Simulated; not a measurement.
**Sb: the effect of functional**

Sb:

```
Sb
1.0
     3.08020    0.00000    0.00000
     0.00000    4.28876    0.00000
    -0.03839    0.00000    4.34631
Sb
2
Direct
  0.01139 0.25000 0.24117
  0.98861 0.75000 0.75883
```

This isn't the form of Sb at room conditions, which is rhombohedral.

The cell isn't the ideal one: volume scaled by 0.96.

Alike in all runs:

| Quantity | Value |
| --- | --- |
| Program | unnamed code |
| Task | single point |
| Potentials or basis | all-electron LAPW, scalar-relativistic |
| Cutoff | 212 eV (chosen from the basis error) |
| Basis error allowed | 0.001 eV/atom |
| k mesh | 9 × 6 × 6 |
| Occupations | fermi-dirac, width 0.05 eV |
| Spin | no spin polarisation |

```tsv
functional	pressure (GPa)	largest force (eV/Å)
LDA	-1.1	0.08
PBEsol	0.1	0.10
r2SCAN	?	?
```

Q: What does the run with functional r2SCAN give?

A: Pressure 1.7 GPa; largest force 0.10 eV/Å.

Wall time of the runs with 2 atoms in the input: r2SCAN single point, 30 s; PBEsol single point, 34 s; LDA single point, 38 s. They ran on one thread of Intel Xeon at 2.7 GHz. This isn't a like-for-like benchmark. The hosts were shared, so the times are rough. The program was a development build.
